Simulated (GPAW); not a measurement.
# LiHg (Pm-3m) in GPAW: convergence with density grid spacing (A)

Aim: find how far density grid spacing (A) must go before the results for LiHg settle, at RPBE. This setting moves, with any that are tied to it; all else stays.

Program: GPAW 26.7.0. These are calculated values, not measurements. Logs are shortened: lines on timing, memory, paths and dates and some standing lists are left out, and cuts for length are marked. The log counts tension as positive stress, the text compression.

## Step 1: The crystal as given

The structure is cubic, space group Pm-3m (No. 221). Conventional cell: a = 3.287 Å, b = 3.287 Å, c = 3.287 Å, α = 90.00°, β = 90.00°, γ = 90.00°. Around Hg (site symmetry m-3m) lie 8 Li at 2.85 Å. Li (site symmetry m-3m) has 8 Hg at 2.85 Å as nearest neighbours.

## Step 2: With density grid spacing (A) 0.24

run.py reads:

```python
from ase import Atoms
from ase.dft.bandgap import bandgap
from ase.io import write
from ase.units import GPa
from gpaw import GPAW, PW

atoms = Atoms(['Hg', 'Li'],
              cell=[[3.287, 0.0, 0.0],
                    [0.0, 3.287, 0.0],
                    [0.0, 0.0, 3.287]],
              scaled_positions=[[0.5, 0.5, 0.5],
                                [0.0, 0.0, 0.0]],
              pbc=True)

calc = GPAW(mode=PW(800),
            h=0.24,
            xc='RPBE',
            kpts={'size': (8, 8, 8), 'gamma': True},
            occupations={'name': 'fermi-dirac', 'width': 0.05},
            nbands=15,
            convergence={'density': 1e-05, 'energy': 1e-05},
            maxiter=100,
            txt='gpaw.txt')
atoms.calc = calc
energy = atoms.get_potential_energy()
forces = atoms.get_forces()
stress = atoms.get_stress()
calc.write('gs.gpw')
write('result.traj', atoms)
print(f'Energy: {energy:.6f} eV')
print('Forces (eV/A):')
print(forces.round(4))
print('Stress (GPa):', (stress / GPa).round(3))
print('Fermi level:', round(calc.get_fermi_level(), 4), 'eV')
print(f'Gap: {bandgap(calc)[0]:.4f} eV, direct: {bandgap(calc, direct=True)[0]:.4f} eV')
```

Potentials or basis: the program's PAW data sets (release 1.2.1) made for this functional, pw.

Run with:

```console
OMP_NUM_THREADS=1 python run.py
```

Run time: 1.1 s. Hardware: 1 thread of Arm Neoverse V2, shared host; peak memory 0.12 GiB.

The program refused the input.

## Step 3: With density grid spacing (A) 0.2

run.py, as its differences from that of step 2:

```diff
@@ -15,3 +15,3 @@
 calc = GPAW(mode=PW(800),
-            h=0.24,
+            h=0.2,
             xc='RPBE',
```

Potentials or basis: the program's PAW data sets (release 1.2.1) made for this functional, pw.

Run with:

```console
OMP_NUM_THREADS=1 python run.py
```

Wall time 12 s (1 thread of Arm Neoverse V2, shared host); peak memory 0.16 GiB.

Results:

| Quantity | Value |
| --- | --- |
| Free energy | -2.9416 eV |
| Pressure | 4.2 GPa |
| Band gap on the k mesh | none (metal or under the smearing width) |

## Step 4: With density grid spacing (A) 0.17

run.py, as its differences from that of step 3:

```diff
@@ -15,3 +15,3 @@
 calc = GPAW(mode=PW(800),
-            h=0.2,
+            h=0.17,
             xc='RPBE',
```

Run with:

```console
OMP_NUM_THREADS=1 python run.py
```

Wall time 10 s (1 thread of Arm Neoverse V2, shared host); peak memory 0.16 GiB.

What came out:

- Free energy: -2.9415 eV
- Pressure: 4.2 GPa
- Band gap on the k mesh: none (metal or under the smearing width)

## Step 5: With density grid spacing (A) 0.15

run.py, as its differences from that of step 4:

```diff
@@ -15,3 +15,3 @@
 calc = GPAW(mode=PW(800),
-            h=0.17,
+            h=0.15,
             xc='RPBE',
```

Run with:

```console
OMP_NUM_THREADS=1 python run.py
```

Wall time 17 s (1 thread of Arm Neoverse V2, shared host); peak memory 0.16 GiB.

It converged, with:

```yaml
Free_energy: -2.9413 eV
Pressure: 4.2 GPa
Band_gap_on_the_k_mesh: none (metal or under the smearing width)
```

## Step 6: With density grid spacing (A) 0.13

run.py, as its differences from that of step 5:

```diff
@@ -15,3 +15,3 @@
 calc = GPAW(mode=PW(800),
-            h=0.15,
+            h=0.13,
             xc='RPBE',
```

Potentials or basis: the program's PAW data sets (release 1.2.1) made for this functional, pw.

Run with:

```console
OMP_NUM_THREADS=1 python run.py
```

Wall time 22 s (1 thread of Arm Neoverse V2, shared host); peak memory 0.17 GiB.

It converged, with:

```
Free energy            : -2.9413 eV
Pressure               : 4.2 GPa
Band gap on the k mesh : none (metal or under the smearing width)
```

## Step 7: With density grid spacing (A) 0.11

run.py, as its differences from that of step 6:

```diff
@@ -15,3 +15,3 @@
 calc = GPAW(mode=PW(800),
-            h=0.13,
+            h=0.11,
             xc='RPBE',
```

Run with:

```console
OMP_NUM_THREADS=1 python run.py
```

It took 28 s on 1 thread of Arm Neoverse V2, shared host; peak memory 0.19 GiB.

The run converged. Its results:

```yaml
Free_energy: -2.9412 eV
Pressure: 4.2 GPa
Band_gap_on_the_k_mesh: none (metal or under the smearing width)
```

## Step 8: With density grid spacing (A) 0.09

run.py, as its differences from that of step 7:

```diff
@@ -15,3 +15,3 @@
 calc = GPAW(mode=PW(800),
-            h=0.11,
+            h=0.09,
             xc='RPBE',
```

Potentials or basis: the program's PAW data sets (release 1.2.1) made for this functional, pw.

Run with:

```console
OMP_NUM_THREADS=1 python run.py
```

gpaw.txt:

```text
__  _  _
 | _ |_)|_||  |
 |__||  | ||/\| - 26.7.0

Input parameters:
  mode=PW(ecut=800.0),
  convergence={'density': 1e-05, 'energy': 1e-05},
  h=0.09,
  kpts=MonkhorstPack(size=(8, 8, 8), gamma=True),
  maxiter=100,
  nbands=15,
  occupations=Occupations(name='fermi-dirac', width=0.05),
  xc=XC(name='RPBE')

Diagonalizing LCAO Hamiltonian
Converting LCAO to pw mode
   .-------.
  /|       |
 * |       |
 | |  Hg   |
 | .-------.
 |/       /
 Li------*

Atoms  # Å, Bohr magnetons
|   | symbol |        x |        y |        z |    initial magnetic moments |
|---|--------|----------|----------|----------|-----------------------------|
| 0 |     Hg | 1.643500 | 1.643500 | 1.643500 | ( 0.0000,  0.0000,  0.0000) |
| 1 |     Li | 0.000000 | 0.000000 | 0.000000 | ( 0.0000,  0.0000,  0.0000) |

Unit cell  # Å
| periodic |        x |        y |        z |  lengths |    angles |
|----------|----------|----------|----------|----------|-----------|
|      yes | 3.287000 | 0.000000 | 0.000000 | 3.287000 | 90.000000 |
|      yes | 0.000000 | 3.287000 | 0.000000 | 3.287000 | 90.000000 |
|      yes | 0.000000 | 0.000000 | 3.287000 | 3.287000 | 90.000000 |

Number of symmetries: 48
Symmetry operations  # r_c * U_cc + t_c -> r_c
|    | kind |            matrix            |
|----|------|------------------------------|
|  0 |  E   |  1, 0, 0,  0, 1, 0,  0, 0, 1 |
|  1 |  σ   |  1, 0, 0,  0, 1, 0,  0, 0,-1 |
|  2 |  σ   |  1, 0, 0,  0, 0, 1,  0, 1, 0 |
|  3 |  C4  |  1, 0, 0,  0, 0, 1,  0,-1, 0 |
|  4 |  C4  |  1, 0, 0,  0, 0,-1,  0, 1, 0 |
|  5 |  σ   |  1, 0, 0,  0, 0,-1,  0,-1, 0 |
|  6 |  σ   |  1, 0, 0,  0,-1, 0,  0, 0, 1 |
|  7 |  C2  |  1, 0, 0,  0,-1, 0,  0, 0,-1 |
|  8 |  σ   |  0, 1, 0,  1, 0, 0,  0, 0, 1 |
|  9 |  C2  |  0, 1, 0,  1, 0, 0,  0, 0,-1 |
| 10 |  C3  |  0, 1, 0,  0, 0, 1,  1, 0, 0 |
| 11 |  S6  |  0, 1, 0,  0, 0, 1, -1, 0, 0 |
| 12 |  S6  |  0, 1, 0,  0, 0,-1,  1, 0, 0 |
| 13 |  C3  |  0, 1, 0,  0, 0,-1, -1, 0, 0 |
| 14 |  C4  |  0, 1, 0, -1, 0, 0,  0, 0, 1 |
| 15 |  S4  |  0, 1, 0, -1, 0, 0,  0, 0,-1 |
| 16 |  C3  |  0, 0, 1,  1, 0, 0,  0, 1, 0 |
| 17 |  S6  |  0, 0, 1,  1, 0, 0,  0,-1, 0 |
| 18 |  σ   |  0, 0, 1,  0, 1, 0,  1, 0, 0 |
| 19 |  C4  |  0, 0, 1,  0, 1, 0, -1, 0, 0 |
| 20 |  C2  |  0, 0, 1,  0,-1, 0,  1, 0, 0 |
| 21 |  S4  |  0, 0, 1,  0,-1, 0, -1, 0, 0 |
| 22 |  S6  |  0, 0, 1, -1, 0, 0,  0, 1, 0 |
| 23 |  C3  |  0, 0, 1, -1, 0, 0,  0,-1, 0 |
| 24 |  S6  |  0, 0,-1,  1, 0, 0,  0, 1, 0 |
| 25 |  C3  |  0, 0,-1,  1, 0, 0,  0,-1, 0 |
| 26 |  C4  |  0, 0,-1,  0, 1, 0,  1, 0, 0 |
| 27 |  σ   |  0, 0,-1,  0, 1, 0, -1, 0, 0 |
| 28 |  S4  |  0, 0,-1,  0,-1, 0,  1, 0, 0 |
| 29 |  C2  |  0, 0,-1,  0,-1, 0, -1, 0, 0 |
| 30 |  C3  |  0, 0,-1, -1, 0, 0,  0, 1, 0 |
| 31 |  S6  |  0, 0,-1, -1, 0, 0,  0,-1, 0 |
| 32 |  C4  |  0,-1, 0,  1, 0, 0,  0, 0, 1 |
| 33 |  S4  |  0,-1, 0,  1, 0, 0,  0, 0,-1 |
| 34 |  S6  |  0,-1, 0,  0, 0, 1,  1, 0, 0 |
| 35 |  C3  |  0,-1, 0,  0, 0, 1, -1, 0, 0 |
| 36 |  C3  |  0,-1, 0,  0, 0,-1,  1, 0, 0 |
| 37 |  S6  |  0,-1, 0,  0, 0,-1, -1, 0, 0 |
| 38 |  σ   |  0,-1, 0, -1, 0, 0,  0, 0, 1 |
| 39 |  C2  |  0,-1, 0, -1, 0, 0,  0, 0,-1 |
| 40 |  σ   | -1, 0, 0,  0, 1, 0,  0, 0, 1 |
| 41 |  C2  | -1, 0, 0,  0, 1, 0,  0, 0,-1 |
| 42 |  C2  | -1, 0, 0,  0, 0, 1,  0, 1, 0 |
| 43 |  S4  | -1, 0, 0,  0, 0, 1,  0,-1, 0 |
| 44 |  S4  | -1, 0, 0,  0, 0,-1,  0, 1, 0 |
| 45 |  C2  | -1, 0, 0,  0, 0,-1,  0,-1, 0 |
| 46 |  C2  | -1, 0, 0,  0,-1, 0,  0, 0, 1 |
| 47 |  i   | -1, 0, 0,  0,-1, 0,  0, 0,-1 |

BZ-sampling:
  Number of BZ points: 512
  Number of IBZ points: 35

  Monkhorst-Pack size: [8, 8, 8]
  Monkhorst-Pack shift: [0.0625, 0.0625, 0.0625]

K-points  # in reciprocal-cell coordinates
|     |                                coordinates |     weight |
|-----|--------------------------------------------|------------|
|   0 | (  0.00000000,   0.00000000,   0.00000000) | 0.00195312 |
|   1 | (  0.12500000,   0.00000000,   0.00000000) | 0.01171875 |
|   2 | (  0.12500000,   0.12500000,   0.00000000) | 0.02343750 |
|   3 | (  0.12500000,   0.12500000,   0.12500000) | 0.01562500 |
|   4 | (  0.25000000,   0.00000000,   0.00000000) | 0.01171875 |
|   5 | (  0.25000000,   0.12500000,   0.00000000) | 0.04687500 |
|   6 | (  0.25000000,   0.12500000,   0.12500000) | 0.04687500 |
|   7 | (  0.25000000,   0.25000000,   0.00000000) | 0.02343750 |
|   8 | (  0.25000000,   0.25000000,   0.12500000) | 0.04687500 |
|   9 | (  0.25000000,   0.25000000,   0.25000000) | 0.01562500 |
| ... |                                            |            |
|  34 | (  0.50000000,   0.50000000,   0.50000000) | 0.00195312 |

Plane wave coefficients: 1856
Cutoff: 800.0 eV

Spin-components: 1 (collinear spins)
Bands:           15
Projectors:      9
Spin-degeneracy: 2
Datatype:        complex128

Parallelization:
  kpt:    1
  domain: 1
  band:   1

Density:
  Valence electrons: 19.0
  Components: 1
  Grid points: [40 40 40]
  Charge: 0.0  # |e|

Potential:
  Grid points: [40 40 40]

species:
  Hg:
    name:    Mercury
    Z:       80.0
    valence: 18
    core:    62
    charge:  0.0  # [|e|]
    compensation charges:
      type: gauss
      rc: 0.41  # [Å]
      lmax: 2
    cutoffs:
      filter: 2.17  # [Å]
      core: 2.06  # [Å]
    projectors
    | kind |    occ | energy [eV] | rcut [Å] |
    |------|--------|-------------|----------|
    |   6s |  2.000 |      -6.675 |    1.307 |
    |   5p |  6.000 |     -66.504 |    1.291 |
    |   6p |  0.000 |      -1.053 |    1.291 |
    |   5d | 10.000 |      -9.841 |    1.302 |
    |    s |        |      20.536 |    1.307 |
    |    d |        |      17.370 |    1.302 |

    Using partial waves for Hg as LCAO basis

  Li:
    name:    Lithium
    Z:       3.0
    valence: 1
    core:    2
    charge:  0.0  # [|e|]
    compensation charges:
      type: gauss
      rc: 0.33  # [Å]
      lmax: 2
    cutoffs:
      filter: 1.91  # [Å]
      core: 2.55  # [Å]
    projectors
    | kind |    occ | energy [eV] | rcut [Å] |
    |------|--------|-------------|----------|
    |   2s |  1.000 |      -2.901 |    1.058 |
    |   2p |  0.000 |      -1.114 |    1.058 |
    |    s |        |      24.311 |    1.058 |

    Using partial waves for Li as LCAO basis

Reference energy: -533374.390918  # eV

eigensolver:
  PPCG
  Converge bands: occupied
  niter=2

density mixing:
  MSR1-Mixer
  Pratt-step length: 0.05
  Maximum mixing coefficient: 0.75
  Old densities: 10
  SVD Regularization: 0.005
  Good broyden scale: 1.0
  Trust region scale: 1.0
  Backstep threshold: 4.0
  History deletion threshold: 6.0
  Fourier metric: weight=20.0, sigma=0.015

occupation numbers:
  Fermi-Dirac:
    width: 0.0500  # eV

poisson solver:
  ecut: 6400.0  # eV

xc functional:
  name: RPBE with 2 nearest neighbor stencil

convergence criteria:
- Maximum integral of absolute [dens]ity change: 1e-05 electrons / valence electron
- Maximum [total energy] change in last 3 cyles: 1e-05 eV / valence electron
- Maximum integral of absolute [eigenst]ate change: 4e-08 eV^2 / valence electron
maximum number of iterations: 100

SCF iterations
|iter     | |      energy | eigst |  dens |
|---------|-|-------------|-------|-------|
|iter:   1| |   -3.351370 | +0.03 |       |
|iter:   2| |   -3.239599 | -2.35 | -1.26 |
|iter:   3| |   -2.912352 | -2.05 | -1.31 |
|iter:   4| |   -2.921970 | -2.72 | -1.90 |
|iter:   5| |   -2.935082 | -2.46 | -2.15 |
|iter:   6| |   -2.935518 | -3.98 | -3.16 |
|iter:   7| |   -2.935690 | -4.21 | -3.50 |
|iter:   8| |   -2.935693c| -6.05 | -4.06 |
|iter:   9| |   -2.935696c| -5.62 | -4.52 |
|iter:  10| |   -2.935696c| -7.23 | -5.00 |
|iter:  11| |   -2.935696c| -7.63c| -5.80c|

Converged in 11 steps
Energy contributions relative to reference atoms: (reference = -533374.390918)

Energy contributions:
  Kinetic:          17.450917
  Coulomb:         -12.878831
  Zero:             -2.068326
  External:          0.000000
  Xc:               -5.433946
  Entropy:          -0.011019
  Spinorbit:         0.000000
  ----------------------------
  Free energy:      -2.941205
  Extrapolated:     -2.935696

dipole moment: (-1.884788, -1.884788, -1.884788)  # |e|*Ang

Fermi level: 5.770
Eigenvalues  # (at kpt = [0.000, 0.000, 0.000])
| band index |      eig [eV] | occ [0-2] |
|------------|---------------|-----------|
|          0 |       -58.057 |     2.000 |
|          1 |       -58.057 |     2.000 |
|          2 |       -58.057 |     2.000 |
|          3 |        -2.285 |     2.000 |
|          4 |        -2.239 |     2.000 |
|          5 |        -2.239 |     2.000 |
|          6 |        -1.067 |     2.000 |
|          7 |        -1.067 |     2.000 |
|          8 |        -1.067 |     2.000 |
|          9 |        11.080 |     0.000 |
|         10 |        11.080 |     0.000 |
|         11 |        11.080 |     0.000 |
|         12 |        16.092 |     0.000 |
|         13 |        16.092 |     0.000 |
|         14 |        17.358 |     0.000 |

No gap
No difference between direct/indirect transitions

Forces  # eV/Ang
|        x |        y |       z |
|----------|----------|---------|
| -0.00000 | -0.00000 | 0.00000 |  # Hg   0
|  0.00000 |  0.00000 | 0.00000 |  # Li   1

Stress tensor  # eV/Ang^3
|         x |         y |         z |
|-----------|-----------|-----------|
| -0.026428 | -0.000000 |  0.000000 |
| -0.000000 | -0.026428 |  0.000000 |
|  0.000000 |  0.000000 | -0.026428 |

# Writing to gs.gpw (mode='')
```

It took 56 s on 1 thread of Arm Neoverse V2, shared host; peak memory 0.27 GiB.

Results:

```yaml
Free_energy: -2.9412 eV
Pressure: 4.2 GPa
Band_gap_on_the_k_mesh: none (metal or under the smearing width)
```

## Step 9: Summary

| density grid spacing (A) | energy less the tightest run, at zero smearing (meV/atom) | SCF cycles | CPU time (s) | peak memory (GiB) |
| --- | --- | --- | --- | --- |
| 0.24 | refused | - | - | - |
| 0.2 | -0.22 | 11 | 12 | 0.16 |
| 0.17 | -0.14 | 11 | 10 | 0.16 |
| 0.15 | -0.07 | 11 | 17 | 0.16 |
| 0.13 | -0.04 | 11 | 22 | 0.17 |
| 0.11 | -0.02 | 11 | 28 | 0.19 |
| 0.09 | 0.00 | 11 | 56 | 0.27 |

Against the tightest run, the energy stays within 1 meV/atom from 0.2 on. The tightest run that finished is the yardstick and may itself not be fully converged.
